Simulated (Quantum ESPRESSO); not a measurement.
ZnSe (Stilleite):

```
Se Zn
1.0
     0.00000    2.83380    2.83380
     2.83380    0.00000    2.83380
     2.83380    2.83380    0.00000
Se Zn
1 1
Direct
  0.75000 0.75000 0.75000
  0.00000 0.00000 0.00000
```

Base run:

| Property | Result |
| --- | --- |
| Program | Quantum ESPRESSO 7.5 |
| Functional | vdW-DF3-opt1 |
| Potentials or basis | PseudoDojo 0.4.1 SR PBE standard |
| Cutoff | 1170 eV |
| Density cutoff | 4680 eV |
| k mesh | 8 × 8 × 8 |
| Occupations | fermi-dirac, width 0.05 eV |
| Spin | no spin polarisation |

Its results: band gap on the k mesh 1.12 eV, direct.

After a change of settings the same cell gave: band gap on the k mesh 1.21 eV, direct. Which change was it?
A. functional from vdW-DF3-opt1 to r2SCAN; potentials or basis from PseudoDojo 0.4.1 SR PBE standard to SG15 PBE 1.2; cutoff from 1170 eV to 952 eV; density cutoff from 4680 eV to 3810 eV; valence electrons from 36 to 26
B. functional from vdW-DF3-opt1 to optB86b-vdW
C. functional from vdW-DF3-opt1 to LDA; potentials or basis from PseudoDojo 0.4.1 SR PBE standard to PseudoDojo 0.4.1 SR LDA standard

B.

Not every run made on this cell is shown here.

Run times: 9 timed runs behind this (inputs of 2 atoms) took 66 s to 6.1 min of wall time each (median 3.3 min), on one thread of various Arm Neoverse and Intel Xeon processors. Among them: PBE single point, 66 s; vdW-DF3-opt1 band structure, 6.1 min. This isn't a like-for-like benchmark. The hosts were shared with other jobs.
